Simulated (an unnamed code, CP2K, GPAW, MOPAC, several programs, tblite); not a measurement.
## What each method gives for GeS (Cmcm)

A 4-atom cell of GeS (Cmcm) from a materials database, relaxed with r2SCAN+rVV10 in the unnamed code, was computed with several methods. Space group Cmcm (No. 63), orthorhombic; a = 3.853 Å, b = 10.854 Å, c = 3.843 Å in the conventional setting, 20.09 Å³ an atom. Ge is surrounded by 5 S at 2.36–2.72 Å; S is surrounded by 5 Ge at 2.36–2.72 Å. The values are computed, spin-unpolarised, and not measurements.

Space group Cmcm (No. 63). a = 3.853 Å, b = 10.854 Å, c = 3.843 Å, α = 90.00°, β = 90.00°, γ = 90.00°

| atom | site | symmetry | x | y | z |
| --- | --- | --- | --- | --- | --- |
| Ge | 4c | m2m | 0.0000 | 0.1355 | 0.7500 |
| S | 4c | m2m | 0.0000 | 0.3525 | 0.7500 |

Gaps and times are for a single point on this cell; volume and bulk modulus come from each method's own relaxation or energy curve at fixed shape, which is too stiff where a cell has free coordinates or axes. Times are rough, from shared hosts (Arm Neoverse V2), and each method has its own mesh and cell size. A double dagger marks a value from a curve with shape and coordinates held. PM6 (MOPAC), PM7 (MOPAC), GFN1-xTB (tblite), GFN2-xTB (tblite) treat a cluster of cells at its zone centre, which samples few k points: where these miss a band edge, the gap comes out too large for that reason alone. Gaps from k meshes are read at a limited set of points (mesh, symmetry points, PBE's band edges), so each method's own least gap may be somewhat smaller. xTB and the PM methods were fitted mostly to molecules, and can miss a solid's gap by electronvolts. Minimal bases can be far off for gaps. Curves at held shape can't give the bulk modulus of a layered or molecular crystal, so none is listed. GLLB-SC's gap includes the derivative discontinuity. d marks a direct gap, i an indirect one (no mark: not told apart), a dash a value that wasn't computed or didn't pass its checks.

```tsv
method	kind	gap (eV)	own volume (Å³/atom)	bulk modulus (GPa)	atoms computed	processor time
light PBE (260 eV and a coarse mesh)	light plane-wave	0.42 i	–	–	4	1.6 s
GFN1-xTB (tblite)	tight binding	0.78	–	–	72	–
PBE/single zeta (GPAW)	small basis	0.58 i	–	–	4	–
PBE/SZV (CP2K)	small basis	0.78 d	20.15‡	–	4	–
GFN2-xTB (tblite)	tight binding	1.89	–	–	72	–
PBE	semilocal	0.39 i	–	–	4	9 s
PBE/DZVP (CP2K)	small basis	0.36 i	20.96‡	–	4	–
PM6 (MOPAC)	semi-empirical	6.04	–	–	72	–
PM7 (MOPAC)	semi-empirical	5.73	–	–	72	–
r2SCAN	semilocal	0.54 i	–	–	4	22 s
GLLB-SC (GPAW)	model potential	0.86	–	–	4	–
```

Against r2SCAN (0.54 eV) and with closed or daggered gaps left aside, the nearest gap at the points sampled is that of PBE/single zeta (GPAW) (+0.04 eV) and the farthest that of PM6 (MOPAC) (+5.50 eV). r2SCAN is only a yardstick of convenience: semilocal gaps usually lie below measured ones, which GLLB-SC and hybrids aim to mend.

The runs are scalar-relativistic, without spin-orbit coupling.
